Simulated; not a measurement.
Molecular dynamics on a 2×2×1 supercell (16 atoms) of AgSbTe2 (P4/mmm), relaxed with r2SCAN. Forces come from r2SCAN: constant energy and volume (NVE), velocities drawn at 1000 K, steps of 1.5 fs. Computed, non-magnetic; the trajectory is short and the cell small, so nothing here is a converged average.

```yaml
crystal:
  lattice:
    - [8.51376875, 0.0, 0.0]
    - [0.0, 8.51376875, 0.0]
    - [0.0, 0.0, 6.2413436484]
  atoms:
    - { symbol: Ag, position: [0.25, 0.25, 0.0] }
    - { symbol: Sb, position: [0.0, 0.0, 0.5] }
    - { symbol: Te, position: [0.0, 0.0, 0.0] }
    - { symbol: Te, position: [0.25, 0.25, 0.5] }
    - { symbol: Ag, position: [0.25, 0.75, 0.0] }
    - { symbol: Sb, position: [0.0, 0.5, 0.5] }
    - { symbol: Te, position: [0.0, 0.5, 0.0] }
    - { symbol: Te, position: [0.25, 0.75, 0.5] }
    - { symbol: Ag, position: [0.75, 0.25, 0.0] }
    - { symbol: Sb, position: [0.5, 0.0, 0.5] }
    - { symbol: Te, position: [0.5, 0.0, 0.0] }
    - { symbol: Te, position: [0.75, 0.25, 0.5] }
    - { symbol: Ag, position: [0.75, 0.75, 0.0] }
    - { symbol: Sb, position: [0.5, 0.5, 0.5] }
    - { symbol: Te, position: [0.5, 0.5, 0.0] }
    - { symbol: Te, position: [0.75, 0.75, 0.5] }
kpoints:
  mp_grid: { grid: [2, 2, 2] }
hamiltonian:
  xc: r2scan
scf:
  occupations: { method: fermi_dirac, width: 0.086 }
md:
  ensemble: nve
  temperature: 1000
  timestep: 1.5
  n_steps: 40
  initial_velocities: maxwell_boltzmann
  seed: 1282
```

Command: `dft run input.yaml --threads 4 --pin off --max-ram 3686MiB --backend cpu --events-out ev --progress --plain --runs-dir out`. It ended after 7.6 min on 4 threads of Arm Neoverse N1 (shared host), load about 0.8 per core; peak host memory 2.8 GiB.

```csv
step,t (fs),T (K),free energy F from step 0 (meV/atom),kinetic energy (meV/atom),largest force (eV/Å)
0,0,1000,0.0,121.2,0.00
1,1.5,1000,0.1,121.1,0.05
2,3,998,0.2,121.0,0.10
3,4.5,996,0.5,120.7,0.15
4,6,992,0.9,120.3,0.20
5,7.5,988,1.4,119.8,0.25
6,9,983,2.0,119.1,0.30
7,10.5,977,2.8,118.4,0.35
8,12,970,3.6,117.6,0.40
9,13.5,963,4.5,116.7,0.46
10,15,954,5.5,115.7,0.51
11,16.5,945,6.6,114.6,0.57
12,18,935,7.8,113.4,0.62
13,19.5,925,9.1,112.1,0.68
14,21,914,10.5,110.7,0.73
15,22.5,902,11.9,109.3,0.79
16,24,889,13.4,107.8,0.85
17,25.5,876,15.0,106.2,0.90
```

The temperature goes from 1000 K to 876 K in 25.5 fs. The conserved energy stays within 0.00 meV an atom. By the last step the atoms have moved 0.11 Å in the root mean square, the drift of the whole cell taken out, 0.16 Å at most. The job's limit cut the run after 17 of 40 steps.

Positions (Å) and forces (eV/Å) at step 17:
```
Ag   2.056   2.255  -0.063     0.102  -0.183   0.106
Sb   0.053  -0.114   3.109    -0.365   0.483  -0.111
Te  -0.132  -0.031   0.034     0.223  -0.096   0.019
Te   2.204   2.127   3.125    -0.534  -0.017  -0.077
Ag   2.246   6.337   0.033    -0.204   0.088  -0.002
Sb   0.038   4.255   3.226    -0.342  -0.205   0.607
Te  -0.063   4.297  -0.033     0.118   0.060  -0.576
Te   2.170   6.433   3.105    -0.357  -0.565   0.010
Ag   6.430   2.096  -0.082    -0.106   0.089   0.147
Sb   4.210  -0.118   3.137     0.447   0.778   0.087
Te   4.323  -0.001   0.010    -0.412   0.216  -0.106
Te   6.349   2.118   3.146     0.286   0.072  -0.143
Ag   6.255   6.455  -0.031     0.443  -0.104   0.068
Sb   4.247   4.211   3.151     0.358  -0.036   0.187
Te   4.377   4.341  -0.041    -0.163  -0.269  -0.136
Te   6.313   6.429   3.123     0.506  -0.312  -0.080
```
